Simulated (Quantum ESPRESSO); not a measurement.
# YZn (Fm-3m) in Quantum ESPRESSO: single point with PBE

Aim: the single point of YZn with PBE.

All numbers are computed with Quantum ESPRESSO 7.5; they aren't measurements. Logs are shortened: lines on timing, memory, paths and dates and some standing lists are left out, and cuts for length are marked.

### Step 1. The crystal as given

It takes space group Fm-3m (No. 225, cubic). Conventional cell: a = 5.926 Å, b = 5.926 Å, c = 5.926 Å, α = 90.00°, β = 90.00°, γ = 90.00°. Around Y (site symmetry m-3m) lie 6 Zn at 2.96 Å. Zn (site symmetry m-3m) is surrounded by 6 Y at 2.96 Å.

The cell comes from a database or a generator and needn't be the stable form of this composition.

### Step 2. Single point, PBE

File run.py:

```python
import numpy as np
from ase.calculators.espresso import Espresso, EspressoProfile
from ase.io import read

atoms = read('POSCAR')

input_data = {
    'control': {'calculation': 'scf', 'prefix': 'pwscf', 'outdir': './tmp', 'tprnfor': True, 'tstress': True, 'disk_io': 'nowf'},
    'system': {'ecutwfc': 55.0, 'ecutrho': 440.0, 'nbnd': 23, 'occupations': 'smearing', 'smearing': 'fd', 'degauss': 0.00367493},
    'electrons': {'conv_thr': 4e-10, 'electron_maxstep': 120, 'mixing_beta': 0.5},
}
pseudopotentials = {'Y': 'Y_pbe_v1.uspp.F.UPF', 'Zn': 'Zn_pbe_v1.uspp.F.UPF'}
profile = EspressoProfile(command='pw.x', pseudo_dir='pseudo')
dft = Espresso(profile=profile, input_data=input_data, pseudopotentials=pseudopotentials, kpts=(8, 8, 8), koffset=(0, 0, 0))
atoms.calc = dft

print(f'energy {atoms.get_potential_energy():.8f} eV')
print('forces (eV/A)')
print(np.round(atoms.get_forces(), 6))
print('stress (eV/A^3, Voigt)')
print(np.round(atoms.get_stress(), 8))
print(f'Fermi level {dft.get_fermi_level():.4f} eV')
```

File POSCAR:

```
YZn
1.0
    0.0000000000      2.9629870000      2.9629870000
    2.9629870000      0.0000000000      2.9629870000
    2.9629870000      2.9629870000      0.0000000000
Y Zn
1 1
Direct
    0.0000000000      0.0000000000      0.0000000000
    0.5000000000      0.5000000000      0.5000000000
```

Potentials or basis: SSSP 1.3 efficiency PBE.

On the command line:

```
$ OMP_NUM_THREADS=1 python run.py
```

Standard output:

```text
energy -7470.45086973 eV
forces (eV/A)
[[0. 0. 0.]
 [0. 0. 0.]]
stress (eV/A^3, Voigt)
[0.00129919 0.00129919 0.00129919 0.         0.         0.        ]
Fermi level 9.5029 eV
```

espresso.pwi:

```text
&CONTROL
   calculation      = 'scf'
   tstress          = .true.
   tprnfor          = .true.
   outdir           = './tmp'
   prefix           = 'pwscf'
   disk_io          = 'nowf'
   pseudo_dir       = 'pseudo'
/
&SYSTEM
   nbnd             = 23
   ecutwfc          = 55.0
   ecutrho          = 440.0
   occupations      = 'smearing'
   degauss          = 0.00367493
   smearing         = 'fd'
   ntyp             = 2
   nat              = 2
   ibrav            = 0
/
&ELECTRONS
   electron_maxstep = 120
   conv_thr         = 4e-10
   mixing_beta      = 0.5
/
&IONS
/
&CELL
/
&FCP
/
&RISM
/
ATOMIC_SPECIES
Y 88.90584 Y_pbe_v1.uspp.F.UPF
Zn 65.38 Zn_pbe_v1.uspp.F.UPF

K_POINTS automatic
8 8 8  0 0 0

CELL_PARAMETERS angstrom
0.00000000000000 2.96298700000000 2.96298700000000
2.96298700000000 0.00000000000000 2.96298700000000
2.96298700000000 2.96298700000000 0.00000000000000

ATOMIC_POSITIONS angstrom
Y 0.0000000000 0.0000000000 0.0000000000  
Zn 2.9629870000 2.9629870000 2.9629870000
```

espresso.pwo:

```text
This program is part of the open-source Quantum ESPRESSO suite
     for quantum simulation of materials; please cite
         "P. Giannozzi et al., J. Phys.:Condens. Matter 21 395502 (2009);
         "P. Giannozzi et al., J. Phys.:Condens. Matter 29 465901 (2017);
         "P. Giannozzi et al., J. Chem. Phys. 152 154105 (2020);
     in publications or presentations arising from this work. More details at

Warning: card &CELL ignored
Warning: card &FCP ignored
Warning: card &RISM ignored

     Message from routine setup:
     using ibrav=0 with symmetry is DISCOURAGED, use correct ibrav instead

     G-vector sticks info
     --------------------
     sticks:   dense  smooth     PW     G-vecs:    dense   smooth      PW
     Sum        1903     955    283                54769    19339    3143

     Using Slab Decomposition

     bravais-lattice index     =            0
     lattice parameter (alat)  =       7.9185  a.u.
     unit-cell volume          =     351.0879 (a.u.)^3
     number of atoms/cell      =            2
     number of atomic types    =            2
     number of electrons       =        31.00
     number of Kohn-Sham states=           23
     kinetic-energy cutoff     =      55.0000  Ry
     charge density cutoff     =     440.0000  Ry
     scf convergence threshold =      4.0E-10
     mixing beta               =       0.5000
     number of iterations used =            8  plain     mixing
     Exchange-correlation= SLA  PW   PBE  PBE
                           (   1   4   3   4   0   0   0)

     celldm(1)=   7.918513  celldm(2)=   0.000000  celldm(3)=   0.000000
     celldm(4)=   0.000000  celldm(5)=   0.000000  celldm(6)=   0.000000

     crystal axes: (cart. coord. in units of alat)
               a(1) = (   0.000000   0.707107   0.707107 )
               a(2) = (   0.707107   0.000000   0.707107 )
               a(3) = (   0.707107   0.707107   0.000000 )

     reciprocal axes: (cart. coord. in units 2 pi/alat)
               b(1) = ( -0.707107  0.707107  0.707107 )
               b(2) = (  0.707107 -0.707107  0.707107 )
               b(3) = (  0.707107  0.707107 -0.707107 )

     PseudoPot. # 1 for Y  read from file:
     Y_pbe_v1.uspp.F.UPF
     Pseudo is Ultrasoft + core correction, Zval = 11.0
     Generated by new atomic code, or converted to UPF format
     Using radial grid of  885 points,  6 beta functions with:
                l(1) =   0
                l(2) =   0
                l(3) =   1
                l(4) =   1
                l(5) =   2
                l(6) =   2
     Q(r) pseudized with  6 coefficients,  rinner =    1.200   1.200   1.200
                                                       1.200   1.200

     PseudoPot. # 2 for Zn read from file:
     Zn_pbe_v1.uspp.F.UPF
     Pseudo is Ultrasoft, Zval = 20.0
     Generated by new atomic code, or converted to UPF format
     Using radial grid of  943 points,  6 beta functions with:
                l(1) =   0
                l(2) =   0
                l(3) =   1
                l(4) =   1
                l(5) =   2
                l(6) =   2
     Q(r) pseudized with  8 coefficients,  rinner =    1.100   1.100   1.100
                                                       1.100   1.100

     atomic species   valence    mass     pseudopotential
     Y                11.00    88.90584     Y ( 1.00)
     Zn               20.00    65.38000     Zn( 1.00)

     48 Sym. Ops., with inversion, found

   Cartesian axes

     site n.     atom                  positions (alat units)
         1        Y      tau(   1) = (   0.0000000   0.0000000   0.0000000  )
         2        Zn     tau(   2) = (   0.7071068   0.7071068   0.7071068  )

     number of k points=    29  Fermi-Dirac smearing, width (Ry)=  0.0037
                       cart. coord. in units 2pi/alat
        k(    1) = (   0.0000000   0.0000000   0.0000000), wk =   0.0039062
        k(    2) = (   0.0883883   0.0883883  -0.0883883), wk =   0.0312500
        k(    3) = (   0.1767767   0.1767767  -0.1767767), wk =   0.0312500
        k(    4) = (   0.2651650   0.2651650  -0.2651650), wk =   0.0312500
        k(    5) = (  -0.3535534  -0.3535534   0.3535534), wk =   0.0156250
        k(    6) = (   0.1767767   0.0000000   0.0000000), wk =   0.0234375
[... 21 lines left out ...]
        k(   28) = (  -0.7071068   0.1767767  -0.0000000), wk =   0.0468750
        k(   29) = (  -0.7071068   0.3535534   0.0000000), wk =   0.0234375

     Dense  grid:    54769 G-vectors     FFT dimensions: (  54,  54,  54)

     Smooth grid:    19339 G-vectors     FFT dimensions: (  40,  40,  40)

     Initial potential from superposition of free atoms

     starting charge      30.9954, renormalised to      31.0000

     negative rho (up, down):  4.369E-02 0.000E+00
     Starting wfcs are   26 randomized atomic wfcs

     Self-consistent Calculation

     iteration #  1     ecut=    55.00 Ry     beta= 0.50
     Davidson diagonalization with overlap
     ethr =  1.00E-02,  avg # of iterations =  3.3

     Threshold (ethr) on eigenvalues was too large:
     Diagonalizing with lowered threshold

     Davidson diagonalization with overlap
     ethr =  2.07E-04,  avg # of iterations =  2.7

     negative rho (up, down):  4.361E-02 0.000E+00

     total energy              =    -549.04365091 Ry
     estimated scf accuracy    <       0.06221889 Ry

     iteration #  2     ecut=    55.00 Ry     beta= 0.50
     Davidson diagonalization with overlap
     ethr =  2.01E-04,  avg # of iterations =  2.2

     negative rho (up, down):  4.367E-02 0.000E+00

     total energy              =    -549.06172263 Ry
     estimated scf accuracy    <       0.03915523 Ry

     iteration #  3     ecut=    55.00 Ry     beta= 0.50
     Davidson diagonalization with overlap
     ethr =  1.26E-04,  avg # of iterations =  2.2
[... 33 lines left out ...]
     iteration #  7     ecut=    55.00 Ry     beta= 0.50
     Davidson diagonalization with overlap
     ethr =  2.90E-10,  avg # of iterations =  2.2

     negative rho (up, down):  4.374E-02 0.000E+00

     total energy              =    -549.06805964 Ry
     estimated scf accuracy    <       0.00000001 Ry

     iteration #  8     ecut=    55.00 Ry     beta= 0.50
     Davidson diagonalization with overlap
     ethr =  3.43E-11,  avg # of iterations =  2.0

     negative rho (up, down):  4.374E-02 0.000E+00

     End of self-consistent calculation

          k = 0.0000 0.0000 0.0000 (  2421 PWs)   bands (ev):

  -116.6921 -70.8366 -70.8366 -70.8366 -33.4289 -13.3510 -13.3510 -13.3510
     2.3081   2.3081   2.3920   2.3920   2.3920   3.0466  11.1324  11.1324
    11.1324  12.1342  12.1342  14.4416  14.4416  14.4416  18.1920

          k = 0.0884 0.0884-0.0884 (  2418 PWs)   bands (ev):

  -116.6921 -70.8366 -70.8366 -70.8366 -33.4277 -13.3707 -13.3539 -13.3539
     2.3238   2.3238   2.3950   2.4025   2.4025   3.2840  10.6257  11.0696
    11.0696  11.7499  11.7499  13.9257  15.3095  15.3095  17.4169

          k = 0.1768 0.1768-0.1768 (  2439 PWs)   bands (ev):

  -116.6921 -70.8367 -70.8366 -70.8366 -33.4247 -13.4179 -13.3611 -13.3611
     2.3616   2.3616   2.4025   2.4290   2.4290   3.9672   9.3934  10.4103
    10.4103  11.9890  11.9890  13.3966  16.8734  16.8734  17.4385
[... 91 lines left out ...]
          k =-0.0884-0.6187 0.6187 (  2420 PWs)   bands (ev):

  -116.6921 -70.8367 -70.8367 -70.8366 -33.4184 -13.4606 -13.4040 -13.3940
     2.3390   2.3445   2.3637   2.4896   2.4941   5.3380   8.5871   9.3918
    11.1993  11.6882  13.2369  13.5270  13.9976  14.8861  17.3469

          k = 0.0000-0.5303 0.5303 (  2418 PWs)   bands (ev):

  -116.6921 -70.8367 -70.8366 -70.8366 -33.4182 -13.4482 -13.4270 -13.3894
     2.3505   2.3775   2.3919   2.4723   2.4877   5.6682   8.5885   8.7461
    10.5355  11.7982  13.0204  13.8894  14.6215  15.1666  17.9285

          k =-0.7071 0.0000 0.0000 (  2450 PWs)   bands (ev):

  -116.6921 -70.8367 -70.8367 -70.8367 -33.4180 -13.4681 -13.3979 -13.3979
     2.3211   2.3319   2.3542   2.4994   2.4994   5.2790   8.6680   9.5655
    11.9367  11.9367  12.9426  13.4198  13.4198  14.2071  17.1203

          k = 0.3536 0.1768 0.0000 (  2428 PWs)   bands (ev):

  -116.6921 -70.8367 -70.8366 -70.8366 -33.4226 -13.4294 -13.3832 -13.3694
     2.3451   2.3809   2.3865   2.4518   2.4541   4.4807   8.9752   9.7171
    10.4530  11.6063  12.7712  14.3442  14.9222  16.8979  18.5538

          k =-0.2652-0.4419 0.6187 (  2420 PWs)   bands (ev):

  -116.6921 -70.8367 -70.8366 -70.8366 -33.4202 -13.4536 -13.3976 -13.3774
     2.3640   2.3988   2.4090   2.4543   2.4716   5.3080   8.0994   9.3317
    10.0580  12.1537  13.1156  13.6593  15.2548  16.3466  18.1090

          k =-0.1768-0.3536 0.5303 (  2406 PWs)   bands (ev):
[... 11 lines left out ...]
          k =-0.0884-0.4419 0.6187 (  2414 PWs)   bands (ev):

  -116.6921 -70.8367 -70.8366 -70.8366 -33.4183 -13.4489 -13.4199 -13.3934
     2.3501   2.3904   2.3997   2.4538   2.4931   5.6905   8.3751   9.0086
    10.0425  12.3708  13.1541  13.4621  14.5175  15.3858  18.4466

          k = 0.0000-0.3536 0.5303 (  2415 PWs)   bands (ev):

  -116.6921 -70.8366 -70.8366 -70.8366 -33.4187 -13.4446 -13.4247 -13.3870
     2.3541   2.4111   2.4235   2.4305   2.4856   5.7500   8.1315   8.9508
     9.9613  12.6091  12.7019  14.1698  14.2094  15.9708  18.3024

          k =-0.7071 0.1768-0.0000 (  2410 PWs)   bands (ev):

  -116.6921 -70.8367 -70.8366 -70.8366 -33.4180 -13.4579 -13.4083 -13.4004
     2.3380   2.3521   2.3782   2.4785   2.4995   5.4871   8.7019   9.2728
    10.4021  12.4281  13.4204  13.4263  13.5176  14.8852  17.9770

          k =-0.7071 0.3536 0.0000 (  2400 PWs)   bands (ev):

  -116.6921 -70.8366 -70.8366 -70.8366 -33.4179 -13.4332 -13.4332 -13.4029
     2.3403   2.4049   2.4203   2.4203   2.4995   5.7547   8.8820   8.8820
     9.4585  13.1626  13.1626  13.4211  13.6066  15.2060  20.1420

     the Fermi energy is     9.5029 ev

!    total energy              =    -549.06805965 Ry
     estimated scf accuracy    <          3.3E-10 Ry
     smearing contrib. (-TS)   =      -0.00108504 Ry
     internal energy E=F+TS    =    -549.06697461 Ry

     The total energy is F=E-TS. E is the sum of the following terms:
     one-electron contribution =    -472.20347222 Ry
     hartree contribution      =     243.27512021 Ry
     xc contribution           =     -64.01469206 Ry
     ewald contribution        =    -256.12393055 Ry

     convergence has been achieved in   8 iterations

     negative rho (up, down):  4.374E-02 0.000E+00

     Forces acting on atoms (cartesian axes, Ry/au):

     atom    1 type  1   force =     0.00000000    0.00000000    0.00000000
     atom    2 type  2   force =     0.00000000    0.00000000    0.00000000

     Total force =     0.000000     Total SCF correction =     0.000000

     Computing stress (Cartesian axis) and pressure

     negative rho (up, down):  4.374E-02 0.000E+00
          total   stress  (Ry/bohr**3)                   (kbar)     P=       -2.08
  -0.00001415  -0.00000000  -0.00000000           -2.08       -0.00       -0.00
  -0.00000000  -0.00001415  -0.00000000           -0.00       -2.08       -0.00
  -0.00000000  -0.00000000  -0.00001415           -0.00       -0.00       -2.08

=------------------------------------------------------------------------------=
   JOB DONE.
=------------------------------------------------------------------------------=
```

Wall time 33 s (1 thread of Arm Neoverse V2, shared host); peak memory 0.25 GiB.

Results:

```
Free energy            : -7470.4515 eV
Pressure               : -0.2 GPa
Band gap on the k mesh : none (metal or under the smearing width)
```

Levels at points of the mesh, in eV from the Fermi level:
```
             k point  band 13  band 14  band 15  band 16  band 17  band 18
  (0.00, 0.00, 0.00)    -7.11    -6.46     1.63     1.63     1.63     2.63
 (0.00, 0.00, -0.50)    -7.03    -3.52    -2.70     0.12     0.12     3.39
(0.00, -0.50, -0.50)    -7.00    -4.22    -0.83     0.06     2.43     2.43
```

### Step 3. For comparison

An earlier run on the cell as given: functional PBE; potentials or basis SSSP 1.3 efficiency PBE; cutoff 748 eV; density cutoff 5987 eV; k mesh 8 × 8 × 8; occupations fermi-dirac, width 0.05 eV; no spin polarisation.

* Pressure: -0.2 GPa
* Band gap on the k mesh: none (metal or under the smearing width)
